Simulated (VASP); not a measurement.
# MgZnO2 (R-3m) in VASP: phonons with PBE

Aim: the phonons of MgZnO2 with PBE.

All numbers are computed with VASP 6.6.1; they aren't measurements. Logs are shortened: lines on timing, memory, paths and dates and some standing lists are left out, and cuts for length are marked.

### 1 Starting point

Symmetry: R-3m, No. 166, trigonal system. The conventional cell has a = 3.044 Å, b = 3.044 Å, c = 14.839 Å, α = 90.00°, β = 90.00°, γ = 120.00°. Mg (site symmetry -3m) has 6 O at 2.12 Å as nearest neighbours. Zn (site symmetry -3m) is surrounded by 6 O at 2.17 Å. O (site symmetry 3m) has 3 Mg at 2.12 Å and 3 Zn at 2.17 Å as nearest neighbours.

The cell comes from a database or a generator and needn't be the stable form of this composition.

### 2 Phonons, PBE

INCAR reads:

```
PREC     = Accurate       # precision mode
ENCUT    = 520            # plane-wave cutoff, eV
EDIFF    = 1E-8           # SCF threshold, eV
ISMEAR   = 0              # smearing method
SIGMA    = 0.01           # smearing width, eV
LREAL    = False          # projectors in reciprocal space
LASPH    = True           # aspherical terms in the spheres
NELM     = 100            # most SCF steps
ALGO     = Fast           # electronic algorithm
ISIF     = 2              # what is computed and relaxed
LWAVE    = False          # write WAVECAR
LCHARG   = False          # write CHGCAR
GGA      = PE             # functional
IBRION   = 8              # ionic algorithm
NSW      = 1              # ionic steps
```

KPOINTS reads:

```
Automatic mesh
0
Gamma
  6 6 6
```

POSCAR reads:

```
MgZnO2
1.0
    1.5218139900      0.8786197200      4.9464700800
   -1.5218139900      0.8786197200      4.9464700800
    0.0000000000     -1.7572394400      4.9464700800
Mg Zn O
1 1 2
Direct
    0.0000000000      0.0000000000      0.0000000000
    0.5000000000      0.5000000000      0.5000000000
    0.2529130000      0.2529130000      0.2529130000
    0.7470870000      0.7470870000      0.7470870000
```

Potentials or basis: VASP PAW PBE potentials, release 64 (Mg, Zn, O).

Command:

```sh
$ cat potpaw_PBE.64/Mg/POTCAR potpaw_PBE.64/Zn/POTCAR potpaw_PBE.64/O/POTCAR > POTCAR
$ mpirun -np 1 vasp_std > vasp.out
```

OUTCAR:

```text
PREC = Accurate
   ENCUT = 520
   EDIFF = 1E-8
   ISMEAR = 0
   LREAL = False
   LASPH = True
   NELM = 100
   ISIF = 2
   GGA = PE
   IBRION = 8
   NSW = 1

 ion  position               nearest neighbor table
   1  0.000  0.000  0.000-   4 2.12   4 2.12   3 2.12   3 2.12   4 2.12   3 2.12   2 3.03   2 3.03
                             2 3.03   2 3.03   2 3.03   2 3.03
   2  0.500  0.500  0.500-   3 2.17   3 2.17   4 2.17   4 2.17   3 2.17   4 2.17   1 3.03   1 3.03
                             1 3.03   1 3.03   1 3.03   1 3.03
   3  0.253  0.253  0.253-   1 2.12   1 2.12   1 2.12   2 2.17   2 2.17   2 2.17
   4  0.747  0.747  0.747-   1 2.12   1 2.12   1 2.12   2 2.17   2 2.17   2 2.17

  LATTYP: Found a trigonal (rhomboedric) cell.
 ALAT       =     5.2493291652
 COS(alpha) =     0.8319085865

  Lattice vectors:

 A1 = (   1.5218139900,   0.8786197200,   4.9464700800)
 A2 = (  -1.5218139900,   0.8786197200,   4.9464700800)
 A3 = (   0.0000000000,  -1.7572394400,   4.9464700800)

Analysis of symmetry for initial positions (statically):
=====================================================================
 Subroutine PRICEL returns:
 Original cell was already a primitive cell.

 Routine SETGRP: Setting up the symmetry group for a
 trigonal (rhombohedral) supercell.

 Subroutine GETGRP returns: Found 12 space group operations
 (whereof 12 operations were pure point group operations)
 out of a pool of 12 trial point group operations.

The static configuration has the point symmetry D_3d.

Analysis of symmetry for dynamics (positions and initial velocities):
=====================================================================
 Subroutine PRICEL returns:
 Original cell was already a primitive cell.

 Routine SETGRP: Setting up the symmetry group for a
 trigonal (rhombohedral) supercell.

 Subroutine GETGRP returns: Found 12 space group operations
 (whereof 12 operations were pure point group operations)
 out of a pool of 12 trial point group operations.

The dynamic configuration has the point symmetry D_3d.

 Subroutine INISYM returns: Found 12 space group operations
 (whereof 12 operations are pure point group operations),
 and found     1 'primitive' translations

----------------------------------------------------------------------------------------

                                     Primitive cell

  volume of cell :      39.6834

  direct lattice vectors                    reciprocal lattice vectors
     1.521813990  0.878619720  4.946470080     0.328555266  0.189691470  0.067388123
    -1.521813990  0.878619720  4.946470080    -0.328555266  0.189691470  0.067388123
     0.000000000 -1.757239440  4.946470080     0.000000000 -0.379382941  0.067388123

  length of vectors
     5.249329165  5.249329165  5.249329167     0.385321393  0.385321393  0.385321392

  position of ions in fractional coordinates (direct lattice)
     0.000000000  0.000000000  0.000000000
     0.500000000  0.500000000  0.500000000
     0.252913000  0.252913000  0.252913000
     0.747087000  0.747087000  0.747087000

  ion indices of the primitive-cell ions
   primitive index   ion index
[... 130 lines left out ...]
 val. band max:        2.6311247306   @ k =   0.5000   0.5000   0.5000
 cond. band min:       5.0036596598   @ k =   0.0000   0.0000   0.0000
 fundamental gap:      2.3725349293
 Fermi energy:         2.7463687999

 k-point     1 :       0.0000    0.0000    0.0000
  band No.  band energies     occupation
      1     -15.0415      2.00000
      2     -13.7940      2.00000
      3      -3.3953      2.00000
      4      -2.1410      2.00000
      5      -2.1410      2.00000
      6      -1.5559      2.00000
[... 457 lines left out ...]
      4      -2.3726      2.00000
      5      -2.1187      2.00000
      6      -1.7978      2.00000
[... 9 lines left out ...]
     16      12.7980      0.00000
     17      13.7180      0.00000

 [... further k-points ...]

------------------------ aborting loop because EDIFF is reached ----------------------------------------

  FORCE on cell =-STRESS in cart. coord.  units (eV):
  Direction    XX          YY          ZZ          XY          YZ          ZX
  --------------------------------------------------------------------------------------
  -------------------------------------------------------------------------------------
  Total       -0.1061418     -0.1061418     -0.1726327      0.0000000      0.0000000      0.0000000
  in kB       -4.2853655     -4.2853655     -6.9698672      0.0000000      0.0000000      0.0000000
  external PRESSURE =      -5.1801994 kB  Pullay stress =       0.0000000 kB

 VOLUME and BASIS-vectors are now :
 -----------------------------------------------------------------------------
  energy-cutoff  :      520.00
  volume of cell :       39.68
      direct lattice vectors                 reciprocal lattice vectors
     1.521813990  0.878619720  4.946470080     0.328555266  0.189691470  0.067388123
    -1.521813990  0.878619720  4.946470080    -0.328555266  0.189691470  0.067388123
     0.000000000 -1.757239440  4.946470080     0.000000000 -0.379382941  0.067388123

 POSITION                                       TOTAL-FORCE (eV/Angst)
 -----------------------------------------------------------------------------------
      0.00000      0.00000      0.00000         0.000000      0.000000      0.000000
      0.00000      0.00000      7.41971        -0.000000      0.000000      0.000000
      0.00000      0.00000      3.75308         0.000000     -0.000000     -0.012752
      0.00000      0.00000     11.08633         0.000000      0.000000      0.012752
 -----------------------------------------------------------------------------------
    total drift:                               -0.000000      0.000000     -0.000000

  FREE ENERGIE OF THE ION-ELECTRON SYSTEM (eV)
  ---------------------------------------------------
  free  energy   TOTEN  =       -20.5566815894 eV

  energy  without entropy=      -20.5566815894  energy(sigma->0) =      -20.55668159

[... ionic steps 2 to 9 ...]

--------------------------------------- Ionic step       10  -------------------------------------------

------------------------ aborting loop because EDIFF is reached ----------------------------------------

[... ionic steps 11 to 11 ...]

--------------------------------------- Ionic step       12  -------------------------------------------

 Free energy of the ion-electron system (eV)
  ---------------------------------------------------
  ---------------------------------------------------
  free energy    TOTEN  =        -0.38146355 eV

  energy without entropy =       -0.38146355

------------------------ aborting loop because EDIFF is reached ----------------------------------------

 INTERNAL STRAIN TENSOR  FOR ION    3  DIRECTION 3   (eV/Angst):
 -----------------------------------------------------------------------------
    -1.38508  0.00000  0.00000
     0.00000 -1.38508  0.00000
     0.00000 -0.00000  0.28111

 INTERNAL STRAIN TENSOR FOR ION    4 for displacements in x,y,z  (eV/Angst):
          X           Y           Z          XY          YZ          ZX
  --------------------------------------------------------------------------------
  x     0.00000     0.00000     0.00000    -0.81497     0.00000    -3.04629
  y    -0.81497     0.81497     0.00000     0.00000    -2.65042     0.00000
  z     1.38508     1.38508    -0.28111     0.00000     0.00000     0.00000

 SECOND DERIVATIVES (NOT SYMMETRIZED)
 ------------------------------------
               1X          1Y          1Z          2X          2Y          2Z          3X          3Y          3Z          4X          4Y          4Z
  1X    -5.369704    0.000000    0.000000    0.561903    0.000000    0.000000    2.403900    0.000000    0.000000    2.403900    0.000000    0.000000
  1Y     0.000000   -5.369704    0.000000    0.000000    0.561903   -0.000000    0.000000    2.403900    0.000000    0.000000    2.403900    0.000000
  1Z     0.000000    0.000000  -12.180968    0.000000    0.000000    8.857535    0.000000    0.000000    1.661717    0.000000    0.000000    1.661717
  2X     0.567196    0.000000    0.000000   -2.577100    0.000000    0.000000    1.004952    0.000000    0.000000    1.004952    0.000000    0.000000
  2Y     0.000000    0.567196    0.000000    0.000000   -2.577100    0.000000    0.000000    1.004952    0.000000    0.000000    1.004952    0.000000
  2Z     0.000000    0.000000    8.874347    0.000000    0.000000  -12.555005    0.000000    0.000000    1.840329    0.000000    0.000000    1.840329
  3X     2.403975    0.000000    0.000000    0.999746    0.000000    0.000000   -3.937384    0.000000    0.000000    0.533663   -0.000000    0.000000
  3Y     0.000000    2.403975    0.000000    0.000000    0.999746    0.000000    0.000000   -3.937384   -0.000000   -0.000000    0.533663    0.000000
  3Z     0.000000    0.000000    1.662026    0.000000    0.000000    1.829562    0.000000    0.000000   -9.679745    0.000000   -0.000000    6.188158
  4X     2.403975    0.000000    0.000000    0.999746    0.000000    0.000000    0.533663   -0.000000    0.000000   -3.937384    0.000000    0.000000
  4Y     0.000000    2.403975    0.000000    0.000000    0.999746    0.000000   -0.000000    0.533663    0.000000    0.000000   -3.937384   -0.000000
  4Z     0.000000    0.000000    1.662026    0.000000    0.000000    1.829562    0.000000   -0.000000    6.188158    0.000000    0.000000   -9.679745

 Eigenvectors and eigenvalues of the dynamical matrix
 ----------------------------------------------------

   1 f  =   15.568634 THz    97.820610 2PiTHz  519.313720 cm-1    64.386666 meV
             X         Y         Z           dx          dy          dz
      0.000000  0.000000  0.000000     0.000000   -0.000000   -0.000000
      0.000000  0.000000  7.419705     0.000000   -0.000000    0.000000
      0.000000  0.000000  3.753080     0.000000   -0.000000   -0.707107
      0.000000  0.000000 11.086330    -0.000000    0.000000    0.707107
[... 71 lines left out ...]
  12 f/i=    0.008178 THz     0.051382 2PiTHz    0.272781 cm-1     0.033820 meV
             X         Y         Z           dx          dy          dz
      0.000000  0.000000  0.000000    -0.000000    0.000000   -0.447114
      0.000000  0.000000  7.419705    -0.000000    0.000000   -0.732430
      0.000000  0.000000  3.753080    -0.000000    0.000000   -0.363067
      0.000000  0.000000 11.086330    -0.000000    0.000000   -0.363067

--------------------------------------------------------------------------------------------------------

 ELASTIC MODULI CONTR FROM IONIC RELAXATION (kBar)
 Direction    XX          YY          ZZ          XY          YZ          ZX
 --------------------------------------------------------------------------------
 XX         -21.7576      2.2326      1.9814      0.0000    -39.0101      0.0000
 YY           2.2326    -21.7576      1.9814     -0.0000     39.0101     -0.0000
 ZZ           1.9814      1.9814     -0.4021     -0.0000     -0.0000     -0.0000
 XY           0.0000     -0.0000     -0.0000    -11.9951      0.0000    -44.8367
 YZ         -39.0101     39.0101     -0.0000      0.0000   -126.8675      0.0000
 ZX           0.0000     -0.0000     -0.0000    -44.8367      0.0000   -167.5963
 --------------------------------------------------------------------------------
```

It took 11 min on 1 thread of Intel Xeon Platinum 8488C (Sapphire Rapids), shared host; peak memory 0.45 GiB.

What came out:

```yaml
Highest_phonon_frequency_at_Γ_LO-TO_splitting_left_out: 519 cm⁻¹
```

Phonon frequencies in cm⁻¹ (negative: imaginary):
```
              q point                                frequencies
(0.000, 0.000, 0.000)  0 0 0 150 150 276 276 277 326 326 414 519
```

Caveat: the k mesh is coarse (spacing up to 0.40 Å⁻¹), so the values aren't converged.
